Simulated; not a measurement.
# CaCd26Te27: the cost of one run

All numbers below are computed with an electronic-structure code (DFT PBE, scalar-relativistic, plane waves, PAW).

2 further runs of the same task are left out: 1 that didn't finish, 1 set aside as unsound or not needed. Runs told in other sessions of the task aren't counted.

## (1) The starting structure

The cell holds 54 atoms (CaCd26Te27): a = 14.043 Å, b = 14.043 Å, c = 14.043 Å, α = 60.00°, β = 60.00°, γ = 60.00°.

The coordinates of this cell stand in the input of its own run.

The host was relaxed before at PBE: a = 6.620 Å, b = 6.620 Å, c = 6.620 Å, α = 90.00°, β = 90.00°, γ = 90.00° (conventional cell), 36.265 Å³/atom.

Places, in fractions of the supercell: Ca in place of Cd at (0.667, 0.667, 0.667). The start keeps the symmetry of the ideal site.

Earlier runs gave the host's free energy in this supercell, -411354.012 eV, the gap of its unit cell over the zone, 0.58 eV.

## (2) Charge 0, atoms relaxed

input.yaml reads:

```yaml
crystal:
  lattice:
    - [0.0, -9.930060726, -9.930060726]
    - [-9.930060726, -9.930060726, 0.0]
    - [-9.930060726, 0.0, -9.930060726]
  atoms:
    - { symbol: Ca, position: [0.6666666667, 0.6666666667, 0.6666666667] }
    - { symbol: Cd, position: [0.6666666667, 0.3333333333, 0.6666666667] }
    - { symbol: Cd, position: [0.6666666667, 0.0, 0.6666666667] }
    - { symbol: Cd, position: [0.6666666667, 0.6666666667, 0.3333333333] }
    - { symbol: Cd, position: [0.6666666667, 0.3333333333, 0.3333333333] }
    - { symbol: Cd, position: [0.6666666667, 0.0, 0.3333333333] }
    - { symbol: Cd, position: [0.6666666667, 0.6666666667, 0.0] }
    - { symbol: Cd, position: [0.6666666667, 0.3333333333, 0.0] }
    - { symbol: Cd, position: [0.6666666667, 0.0, 0.0] }
    - { symbol: Cd, position: [0.3333333333, 0.6666666667, 0.6666666667] }
    - { symbol: Cd, position: [0.3333333333, 0.3333333333, 0.6666666667] }
    - { symbol: Cd, position: [0.3333333333, 0.0, 0.6666666667] }
    - { symbol: Cd, position: [0.3333333333, 0.6666666667, 0.3333333333] }
    - { symbol: Cd, position: [0.3333333333, 0.3333333333, 0.3333333333] }
    - { symbol: Cd, position: [0.3333333333, 0.0, 0.3333333333] }
    - { symbol: Cd, position: [0.3333333333, 0.6666666667, 0.0] }
    - { symbol: Cd, position: [0.3333333333, 0.3333333333, 0.0] }
    - { symbol: Cd, position: [0.3333333333, 0.0, 0.0] }
    - { symbol: Cd, position: [0.0, 0.6666666667, 0.6666666667] }
    - { symbol: Cd, position: [0.0, 0.3333333333, 0.6666666667] }
    - { symbol: Cd, position: [0.0, 0.0, 0.6666666667] }
    - { symbol: Cd, position: [0.0, 0.6666666667, 0.3333333333] }
    - { symbol: Cd, position: [0.0, 0.3333333333, 0.3333333333] }
    - { symbol: Cd, position: [0.0, 0.0, 0.3333333333] }
    - { symbol: Cd, position: [0.0, 0.6666666667, 0.0] }
    - { symbol: Cd, position: [0.0, 0.3333333333, 0.0] }
    - { symbol: Cd, position: [0.0, 0.0, 0.0] }
    - { symbol: Te, position: [0.5833333333, 0.5833333333, 0.5833333333] }
    - { symbol: Te, position: [0.5833333333, 0.25, 0.5833333333] }
    - { symbol: Te, position: [0.5833333333, 0.9166666667, 0.5833333333] }
    - { symbol: Te, position: [0.5833333333, 0.5833333333, 0.25] }
    - { symbol: Te, position: [0.5833333333, 0.25, 0.25] }
    - { symbol: Te, position: [0.5833333333, 0.9166666667, 0.25] }
    - { symbol: Te, position: [0.5833333333, 0.5833333333, 0.9166666667] }
    - { symbol: Te, position: [0.5833333333, 0.25, 0.9166666667] }
    - { symbol: Te, position: [0.5833333333, 0.9166666667, 0.9166666667] }
    - { symbol: Te, position: [0.25, 0.5833333333, 0.5833333333] }
    - { symbol: Te, position: [0.25, 0.25, 0.5833333333] }
    - { symbol: Te, position: [0.25, 0.9166666667, 0.5833333333] }
    - { symbol: Te, position: [0.25, 0.5833333333, 0.25] }
    - { symbol: Te, position: [0.25, 0.25, 0.25] }
    - { symbol: Te, position: [0.25, 0.9166666667, 0.25] }
    - { symbol: Te, position: [0.25, 0.5833333333, 0.9166666667] }
    - { symbol: Te, position: [0.25, 0.25, 0.9166666667] }
    - { symbol: Te, position: [0.25, 0.9166666667, 0.9166666667] }
    - { symbol: Te, position: [0.9166666667, 0.5833333333, 0.5833333333] }
    - { symbol: Te, position: [0.9166666667, 0.25, 0.5833333333] }
    - { symbol: Te, position: [0.9166666667, 0.9166666667, 0.5833333333] }
    - { symbol: Te, position: [0.9166666667, 0.5833333333, 0.25] }
    - { symbol: Te, position: [0.9166666667, 0.25, 0.25] }
    - { symbol: Te, position: [0.9166666667, 0.9166666667, 0.25] }
    - { symbol: Te, position: [0.9166666667, 0.5833333333, 0.9166666667] }
    - { symbol: Te, position: [0.9166666667, 0.25, 0.9166666667] }
    - { symbol: Te, position: [0.9166666667, 0.9166666667, 0.9166666667] }
  host:
    lattice:
      - [0.0, 3.310020242, 3.310020242]
      - [3.310020242, 0.0, 3.310020242]
      - [3.310020242, 3.310020242, 0.0]
    atoms:
      - { symbol: Cd, position: [0.0, 0.0, 0.0] }
      - { symbol: Te, position: [0.25, 0.25, 0.25] }
basis:
  ecutwfc: 420
  xc_grid: 2
kpoints:
  mp_grid: { grid: [2, 2, 2], shift: [0.0, 0.0, 0.0] }
hamiltonian:
  xc: pbe
scf:
  occupations: { method: gaussian, width: 0.02 }
output:
  forces: true
  stress: false
  eigenvalues: true
  charged_corrections: { defect_position: [0.66666667, 0.66666667, 0.66666667] }
  write_density: true
  write_potential: true
  elf: true
  volumetric_format: npy
relax:
  adjacent_minimum: "off"
  f_tol: 0.03
  max_steps: 40
```

Command:

```
$ dft run input.yaml --threads 8 --pin off --max-ram 16384MiB --backend cpu --events-out ev --progress --plain --runs-dir out
```

**Question.** How long does this run take on 8 threads of Arm Neoverse V2, shared host, and how much memory does it need?

About 3.8 min, with a peak of 12 GiB.
